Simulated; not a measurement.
## AlAs with Fe replacing Al — ⁵⁷Fe Mössbauer parameters

Cell: a supercell of AlAs (zinc blende type, F-43m) built from a structure deposited in the COD, with the ions relaxed around the defect (PBE).

Space group F-43m (No. 216); a = 16.9824 Å.

| site | Wyckoff | site symmetry | x | y | z |
| --- | --- | --- | --- | --- | --- |
| Fe | 4a | -43m | 0.0000 | 0.0000 | 0.0000 |
| Al2 | 48h | ..m | 0.1656 | 0.9985 | 0.1656 |
| Al5 | 16e | .3m | 0.3330 | 0.8330 | 0.1670 |
| Al9 | 16e | .3m | 0.6665 | 0.6665 | 0.3335 |
| Al15 | 24f | 2.mm | 0.5000 | 0.6672 | 0.5000 |
| As28 | 16e | .3m | 0.0817 | 0.9183 | 0.0817 |
| As29 | 24g | 2.mm | 0.2500 | 0.9171 | 0.2500 |
| As33 | 48h | ..m | 0.5834 | 0.7505 | 0.4166 |
| As41 | 16e | .3m | 0.4166 | 0.5834 | 0.4166 |
| As54 | 4c | -43m | 0.7500 | 0.2500 | 0.7500 |

One atom of each set is listed; the run and its k-mesh use a cell of 54 atoms with edges of 12.01, 12.01, 12.01 Å.

Computed with an electronic-structure code: DFT, PBE, plane waves and PAW, scalar-relativistic, collinear spin, 420 eV cutoff, Γ-centred 2×2×2 k-points, Fermi–Dirac smearing 0.01 eV, cell charge -1. Start moments as typed (μB): 4 on each Fe, none on the rest.

Isomer shifts (against α-Fe) follow from the electron density at the nucleus, δ = α(ρ − ρ₀), with α = -0.366 mm s⁻¹ a₀³ and ρ₀ = 14904.00 a₀⁻³ from a line fitted to 10 measured compounds at this level of theory (rms miss 0.11 mm/s). ΔE_Q = ½eQV_zz(1 + η²/3)^½ with Q = 0.160 b for the 14.4 keV state. B_c is the Fermi-contact field along the atom's own moment; orbital and dipolar fields are not included.

(1) Where do the absorption lines lie when the magnetic splitting is averaged out (above the ordering temperature, with the gradients of this state)?

(2) And the six lines of Fe from the contact field alone, leaving the quadrupole term aside?

Results:

(1) Fe (1 atom a cell): δ = 0.34, |ΔE_Q| = 0.00 mm/s, a single line at 0.34 mm/s.

(2) With |B_c| = 12.9 T and nuclear moments 0.090604 and -0.15532 μN the lines lie at -1.73, -0.86, 0.02, 0.67, 1.55, 2.42 mm/s, in the ratio 3:2:1:1:2:3 for a powder.

The defect repeats with the cell of 54 atoms, so it feels its images: sites between two images don't show the values beside a lone defect, and zeros or small values of η there can come from the images' arrangement. The relaxation keeps the site symmetry -43m of the start, so the impurity can't leave its site; a distortion that would localise the partly filled state isn't explored. A uniform background compensates the cell's charge. Semilocal functionals underestimate the core's spin polarisation, so contact fields of ionic iron come out too small in magnitude. On Fe B_c is a small difference of large parts, and can be wrong severalfold and even in sign.

Cost: the run behind this (54 atoms in its input) took 4.4 min on 4 threads of Arm Neoverse V1, with a peak memory of 7.2 GiB. The command was `dft run input.yaml --threads 4 --pin off --max-ram 10240MiB --backend cpu --events-out ev --progress --plain --runs-dir out`. The host was shared, so the time is rough. The program was a development build.
